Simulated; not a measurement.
# Relaxation of CdWO4, part 2 of 2

The start is CdWO4, a database entry, slightly rescaled. Where does it settle when we relax the atoms in a fixed cell, and what is it like there?

DFT, r2SCAN, no spin polarisation, plane waves, PAW. Relaxing the atoms in a fixed cell.

### Step 3. More of the same log

The log, continued:

```text
SCF 4 converged in 6 iterations: F = -41883.689140 eV  dr2 = 4.94e-8
relax step   4: F+E_penalty+E_count = -41883.68914038 eV  Δ(F+E_penalty+E_count) = -2.893e-4 eV  max|allowed force component| = 1.050e-2 eV/Å  Δτ_max = 0.0030 Å  (6 SCF iters, dr2 threshold 1.37e-7 eV, accepted)
SCF iter   1: F=—  HF=-41883.689311 eV  |F-HF|=—  |Δ(HF+E_count)|=         —  Δρ=4.64e-5  dr2=2.44e-6  dr2_τ=6.90e-5  ethr=1.42e-7  ⟨swp⟩=2.0  Hψ=2185  notcnv=0
preconditioner: auto → Resta (q_TF=auto, 2.626 Å⁻¹)  ε∞=5.9  [insulator: Δε(μ)=3.568 eV  Ē_g=12.777 eV  σ=0.108 eV  W_gap=1.00  n_scr=40 (ndim 8)  ℏωp=28.2 eV  f_vac=0.054  D(μ)=0.00/eV (n_scr^D=0)  ε∞_Penn≈5.9]
SCF iter   2: F=—  HF=-41883.689153 eV  |F-HF|=—  |Δ(HF+E_count)|=   1.58e-4  S|Δr|=    0.00e0  Δρ=2.65e-5  dr2=7.03e-7  dr2_τ=6.31e-8  ethr=2.11e-9  ⟨swp⟩=2.0  Hψ=2469  notcnv=0
SCF iter   3: F=—  HF=-41883.689153 eV  |F-HF|=—  |Δ(HF+E_count)|=   4.53e-8  S|Δr|=    0.00e0  Δρ=1.17e-5  dr2=2.11e-7  dr2_τ=3.15e-8  ethr=6.06e-10  ⟨swp⟩=2.0  Hψ=2102  notcnv=0
SCF iter   4: F=-41883.689152 eV  HF=-41883.689152 eV  |F-HF|=2.49e-9  |Δ(HF+E_count)|=   1.31e-8  S|Δr|=    0.00e0  Δρ=3.93e-6  dr2=1.39e-8  dr2_τ=3.21e-9  ethr=8.62e-11  ⟨swp⟩=11.9  Hψ=9314  notcnv=0
SCF 5 converged in 4 iterations: F = -41883.689152 eV  dr2 = 1.39e-8
relax step   5: F+E_penalty+E_count = -41883.68915249 eV  Δ(F+E_penalty+E_count) = -1.211e-5 eV  max|allowed force component| = 2.565e-3 eV/Å  Δτ_max = 0.0005 Å  (4 SCF iters, accepted)
iter 1 solved again at ethr=1.20e-11 eV; its pass at ethr=3.10e-3 eV (dr2=1.39e-8 eV) is discarded
SCF iter   1: F=—  HF=-41883.689152 eV  |F-HF|=—  |Δ(HF+E_count)|=         —  Δρ=3.93e-6  dr2=1.39e-8  dr2_τ=3.21e-9  ethr=1.20e-11  ⟨swp⟩=1.0  Hψ=3940  notcnv=0
SCF iter   2: F=-41883.689152 eV  HF=-41883.689152 eV  |F-HF|=8.59e-10  |Δ(HF+E_count)|=   5.31e-9  S|Δr|=    0.00e0  Δρ=2.05e-6  dr2=4.06e-9  dr2_τ=5.67e-10  ethr=1.20e-11  ⟨swp⟩=8.0  Hψ=7583  notcnv=0
SCF 6 converged in 2 iterations: F = -41883.689152 eV  dr2 = 4.06e-9
SCF converged after 2 iterations
Stability not checked: this state was not tested for a lower state beside it, because cold or Methfessel-Paxton smearing, or corrected tetrahedra, fill the levels in a way that the test cannot read (fill_not_monotonic; see scf.lower_state_search)
Free energy (F): -41883.689152 eV
Harris-Foulkes:  -41883.689152 eV  (|F-HF|=8.59e-10)
Internal energy: -41883.689152 eV  (E = F + TS)
E sigma→0 (E₀):  -41883.689152 eV
Fermi energy:    11.075132 eV
Step filling:    the computed levels leave a gap of 3.5683 eV = 32.9 smearing widths at the electron count; against every level under it full and every level over it empty, smearing changes F+E_penalty+E_count by -7.62e-122 meV and its σ→0 estimate by -9.12e-118 meV
--- Per-component energies (eV) ---
  E_band       = -1404.085367
  E_kinetic    = 3320.284803
  E_local      = -11133.608652  (includes V_loc(G=0)·N_el)
  E_nonlocal   = 452.271417
  E_hartree    = 4691.346018
  E_xc         = -1418.482442
  E_vxc        = -1850.216380  (∫ρ·V_xc dr)
  E_paw        = -26682.064392  (= ΣΔE_a)
  E_vpaw       = -1690.087224  (= ΣTr[D̂ρ^β])
  E_aug_tail   = 0.008167  (compensation charges beyond the density's cutoff)
  E_vtau       = 114.571118  (kinetic-family band-sum trace: ∫τ·v_τ [+ j·A + Jᵃ·Aᵃ] dr)
  E_ewald      = -11110.883105
  E_core_change = -2.560966  (= ΣΔE_core)
  E_smearing   = 0.000000  (= −TS)
  E_closure    = 0.000000  (closes the sum)
  Σ components = -41883.689152   (vs F -41883.689152, Δ=0.00e0)
--- Forces (eV/Å), atoms counted from 1 ---
  atom   1  W      0.00000000    -0.00258387    -0.00000000
  atom   2  W      0.00000000     0.00258387     0.00000000
  atom   3  Cd     0.00000000     0.00017398     0.00000000
  atom   4  Cd     0.00000000    -0.00017398    -0.00000000
  atom   5  O      0.00087193     0.00064439     0.00095405
  atom   6  O     -0.00087193     0.00064439    -0.00095405
  atom   7  O     -0.00087193    -0.00064439    -0.00095405
  atom   8  O      0.00087193    -0.00064439     0.00095405
  atom   9  O     -0.00090006     0.00052507    -0.00055437
  atom  10  O      0.00090006     0.00052507     0.00055437
  atom  11  O      0.00090006    -0.00052507     0.00055437
  atom  12  O     -0.00090006    -0.00052507    -0.00055437
  max |Σ_I F_I| component: 0.00e0 eV/Å
--- Stress (GPa, compression-positive) ---
        4.515429       0.000000       0.166370
        0.000000       4.127405      -0.000000
        0.166372      -0.000000       4.511026
  P = ⅓ Tr σ = 4.3846 GPa (43.846 kbar)
--- Band table (eV; the first three rows and the last of 20) ---
  k-point 0: bands = ["-93.0548", "-93.0546", "-66.7429", "-66.7360", "-53.2720", "-53.2692", "-53.2635", "-53.2606", "-53.2320", "-53.2320", "-30.4755", "-30.4430", "-30.4407", "-30.3540", "-30.3539", "-30.2836", "-9.9631", "-8.8312", "-8.6136", "-8.6074", "-8.6047", "-8.3630", "-8.1744", "-8.0031", "2.3731", "2.5629", "2.6107", "2.8053", "2.8427", "2.8865", "2.9108", "3.1883", "3.2367", "3.4930", "3.8056", "4.1826", "4.2700", "4.7711", "4.8643", "5.2487", "5.3054", "5.6021", "6.3151", "6.3219", "6.3817", "6.8593", "6.9754", "7.2845", "7.3313", "7.4641", "7.6025", "7.7009", "8.2561", "8.3307", "8.5210", "8.6373", "8.8072", "9.0188", "13.0142", "13.4982", "13.4982", "13.6566", "14.0180", "14.8202", "14.8510", "16.6827", "17.9952", "18.0935", "18.5112", "18.7213"]
  k-point 1: bands = ["-93.0548", "-93.0546", "-66.7419", "-66.7370", "-53.2717", "-53.2698", "-53.2629", "-53.2609", "-53.2320", "-53.2320", "-30.4744", "-30.4549", "-30.4282", "-30.3837", "-30.3233", "-30.2869", "-9.7796", "-8.8390", "-8.8326", "-8.7693", "-8.4374", "-8.3410", "-8.1511", "-8.0287", "2.3913", "2.5783", "2.6911", "2.7678", "2.8340", "2.9679", "2.9794", "3.0966", "3.2965", "3.3823", "4.0390", "4.0839", "4.2080", "4.6161", "4.6477", "5.2593", "5.4552", "5.8355", "6.0595", "6.2542", "6.3922", "6.8178", "7.0319", "7.0575", "7.4054", "7.4727", "7.6123", "8.0164", "8.0252", "8.3408", "8.4646", "8.7187", "8.9156", "9.1968", "13.2156", "13.2184", "13.4175", "13.4411", "14.2224", "14.3790", "15.4869", "16.5852", "17.2695", "18.4490", "18.7819", "19.0521"]
  k-point 2: bands = ["-93.0547", "-93.0547", "-66.7394", "-66.7394", "-53.2709", "-53.2709", "-53.2618", "-53.2618", "-53.2320", "-53.2320", "-30.4677", "-30.4677", "-30.4090", "-30.4090", "-30.2994", "-30.2994", "-9.3191", "-9.3191", "-8.8372", "-8.8372", "-8.3700", "-8.3700", "-8.0715", "-8.0715", "2.4820", "2.4820", "2.7658", "2.7658", "2.8117", "2.8117", "3.1868", "3.1868", "3.3211", "3.3211", "3.9462", "3.9462", "4.4295", "4.4295", "5.1026", "5.1026", "5.5092", "5.5092", "6.1472", "6.1472", "6.5169", "6.5169", "6.7654", "6.7654", "7.6270", "7.6270", "7.8687", "7.8687", "8.3346", "8.3346", "8.5900", "8.5900", "9.1238", "9.1238", "13.2445", "13.2445", "13.5487", "13.5487", "13.8634", "13.8634", "16.3413", "16.3413", "17.5026", "17.5026", "19.1894", "19.1894"]
  k-point 19: bands = ["-93.0547", "-93.0547", "-66.7394", "-66.7394", "-53.2710", "-53.2710", "-53.2617", "-53.2617", "-53.2320", "-53.2320", "-30.4689", "-30.4689", "-30.4092", "-30.4092", "-30.2984", "-30.2984", "-9.2312", "-9.2312", "-8.8257", "-8.8257", "-8.4443", "-8.4443", "-8.1132", "-8.1132", "2.6517", "2.6517", "2.7711", "2.7711", "2.9192", "2.9192", "3.1069", "3.1069", "3.4023", "3.4023", "3.9243", "3.9243", "4.1235", "4.1235", "5.1052", "5.1052", "5.8845", "5.8845", "6.0465", "6.0465", "6.3762", "6.3762", "6.9850", "6.9850", "7.5494", "7.5494", "7.9743", "7.9743", "8.1255", "8.1255", "8.4257", "8.4257", "8.7943", "8.7943", "13.3528", "13.3528", "13.7685", "13.7685", "14.2121", "14.2121", "16.0868", "16.0868", "17.8686", "17.8686", "18.5822", "18.5822"]
--- Relaxed structure (5 steps of the walk, 5 accepted, 0 SCFs on fresh bases) ---
  F+E_penalty+E_count = -41883.68915249 eV   max|allowed force component| = 2.565e-3 eV/Å
  atoms:
    - { symbol: W, position: [0.0, 0.18038316361035855, 0.25] }
    - { symbol: W, position: [0.0, 0.8196168363896412, 0.75] }
    - { symbol: Cd, position: [0.5, 0.3054275187263941, 0.75] }
    - { symbol: Cd, position: [0.5, 0.6945724812736058, 0.25] }
    - { symbol: O, position: [0.2423686922779792, 0.3750337832215034, 0.38653107690663546] }
    - { symbol: O, position: [0.7576313077220208, 0.3750337832215034, 0.11346892309336454] }
    - { symbol: O, position: [0.7576313077220209, 0.6249662167784965, 0.6134689230933645] }
    - { symbol: O, position: [0.24236869227797916, 0.6249662167784965, 0.8865310769066355] }
    - { symbol: O, position: [0.2044333313727484, 0.09420977225591423, 0.9518747438028398] }
    - { symbol: O, position: [0.7955666686272517, 0.09420977225591423, 0.5481252561971605] }
    - { symbol: O, position: [0.7955666686272517, 0.9057902277440857, 0.04812525619716038] }
    - { symbol: O, position: [0.2044333313727484, 0.9057902277440857, 0.45187474380283954] }
--- Löwdin populations: 12 sites ---
  site symbol       q [e]
     0      W     12.0866
     1      W     12.0866
     2     Cd     18.4398
     3     Cd     18.4398
     4      O      6.7563
     5      O      6.7563
     6      O      6.7563
     7      O      6.7563
     8      O      6.8360
     9      O      6.8360
    10      O      6.8360
    11      O      6.8360
  spilling = 0.004983 (of n_electrons = 116.000000)
--- Bader charges: 12 sites ---
  site symbol  charge [e]  shift [e]
     0      W      3.1120     0.0083
     1      W      3.1120     0.0083
     2     Cd      1.4405     0.0018
     3     Cd      1.4405     0.0018
     4      O     -1.0829     0.0024
     5      O     -1.0829     0.0024
     6      O     -1.0829     0.0024
     7      O     -1.0829     0.0024
     8      O     -1.1933     0.0009
     9      O     -1.1933     0.0009
    10      O     -1.1933     0.0009
    11      O     -1.1933     0.0009
  estimated error of the sums over rays = 3.4e-4 e
```

Wall time 2.1 min (2 threads of Arm Neoverse V2, shared host); peak memory 0.92 GiB.

The steps of the relaxation:

```
step  energy from step 1 (eV/cell)  largest force component (eV/Å)
   1                        0.0000                          0.3562
   2                       -0.0252                          0.1502
   3                       -0.0266                          0.0419
   4                       -0.0269                          0.0105
   5                       -0.0269                          0.0026
```

Step 1 is the start.

The largest move, 0.02 Å, is shared by several atoms, O6 among them.

### Step 4. Total and projected density of states

Counts of states in windows (eV from the Fermi level; tetrahedra), total and projected:

```csv
from,to,total,Cd d,O p,W d
-9.0,-8.0,12.41,8.79,2.76,0.70
-8.0,-7.0,10.43,7.24,2.18,0.73
-7.0,-6.0,7.57,1.37,4.20,1.52
-6.0,-5.0,7.62,0.81,4.92,1.39
-5.0,-4.0,8.41,0.60,6.17,1.14
-4.0,-3.0,9.50,0.42,8.24,0.44
-3.0,-2.0,11.16,0.52,10.23,0.17
-2.0,-1.0,0.90,0.08,0.80,0.01
-1.0,0.0,0.00,0.00,0.00,0.00
0.0,1.0,0.00,0.00,0.00,0.00
1.0,2.0,1.18,0.00,0.25,0.78
2.0,3.0,7.21,0.02,2.10,4.35
3.0,4.0,3.61,0.01,1.22,2.01
4.0,5.0,1.62,0.00,0.31,0.36
```

On the mesh the valence top lies at -1.86 eV and the conduction bottom at 1.71 eV on this scale.

### Step 5. How the electrons are shared

By element, from the tables in the log (a charge is positive for electrons lost): Löwdin charges also hold the electrons that the projection spills.

| element | atoms | Bader charge (e) | Bader volume (Å³) | Löwdin charge (e) |
| --- | --- | --- | --- | --- |
| W | 2 | +3.11 | 8.9 | +1.91 |
| Cd | 2 | +1.44 | 13.4 | +1.56 |
| O | 8 | -1.19 to -1.08 | 12.4 to 12.9 | -0.84 to -0.76 |

The Löwdin projection spills 0.5 % of the electrons and depends on the orbitals chosen; where it disagrees with Bader's partition, neither is an observable.

### Step 6. Fields in real space

Maps in the plane spanned by b and c at height 0.242 along a (axes of the input's cell), one cell: b runs left to right (18 points from zero), c bottom to top (15 points), 90° apart. Near the nuclei they are pseudo-fields.

Valence density. Ten steps from '0' (0.05 e/Å³) to '9' (7.45 e/Å³), finer at the low end (step k begins (100^(k/10) - 1)/99 of the way up):
```
799852002589974224
578642112589974223
345421112478864222
122111111245543221
210001110112222332
310011221000013455
531023554200024688
742136887410025899
642247998520125798
432247998521123566
222235665311112233
122223332101111111
234321110011110001
467531000133321002
699752001357652113
```

ELF. Ten even steps from '0' (0.02) to '9' (0.84):
```
976994004996797118
999971004993597105
688720002899995101
022100000489962000
100000000024410133
720001232000003799
961037998500038999
981169999930049957
971179539940038988
830169769930015999
200038999710001465
011013775100000000
477410110000000001
999961000267641005
987984002899985017
```

Atoms within 0.2 Å of the plane, in fractions of b and c: O at (0.38, 0.39), O at (0.62, 0.89), O at (0.09, 0.95), O at (0.91, 0.45).

Along short contacts, where the density is least:

```
contact  length (Å)  minimum at (fraction)  density (e/Å³)   ELF
  W1–O5       1.781   deep in a PAW sphere               –     –
 Cd3–O9       2.190                   0.53           0.468  0.12
```

```
fraction  W1–O5  Cd3–O9
     0.2   5.29      12
     0.3   4.34    4.38
     0.4   2.57    1.16
     0.5   1.58   0.484
     0.6   1.75   0.637
     0.7   3.07    1.52
     0.8   5.29    3.92
```

(Smooth valence density in e/Å³ at fractions of each contact.)

### Step 7. Summary of results

What follows sums up all 2 parts.

| quantity | value |
| --- | --- |
| moves | 4 |
| energy gained | 2.2 meV/atom |
| largest move | 0.02 Å (O) |
| space group (0.01 Å), before / after | P2/c / P2/c |
| pressure left in the fixed cell | 4.4 GPa |
| gap (mesh) | 3.57 eV, indirect |
| least direct gap | 3.58 eV |
| Bader charges | W +3.11, Cd +1.44, O -1.19 to -1.08 e |

In words: In the fixed cell the largest move of an atom is 0.02 Å; the energy fell by 2.2 meV per atom. The fixed cell still holds a mean pressure of 4.4 GPa, so it would expand if let free. The run held to 4 symmetry operations, so a lower structure without them is not ruled out. There is a gap of 3.57 eV, with the least direct gap at 3.58 eV; within 0.7 eV of the edges the states project mainly on O p (91 %) below and W d (63 %) and O p (25 %) above. Spin-orbit coupling is left out, and with elements this heavy it can move the gap by tenths of an eV. W loses most charge (+3.11 e on average) and O gains most (-1.14 e).

Keep in mind: the SCF threshold is loose for a stress.

These are semilocal Kohn-Sham gaps, which aren't the measured quantity. Such gaps usually fall short of the measured ones.
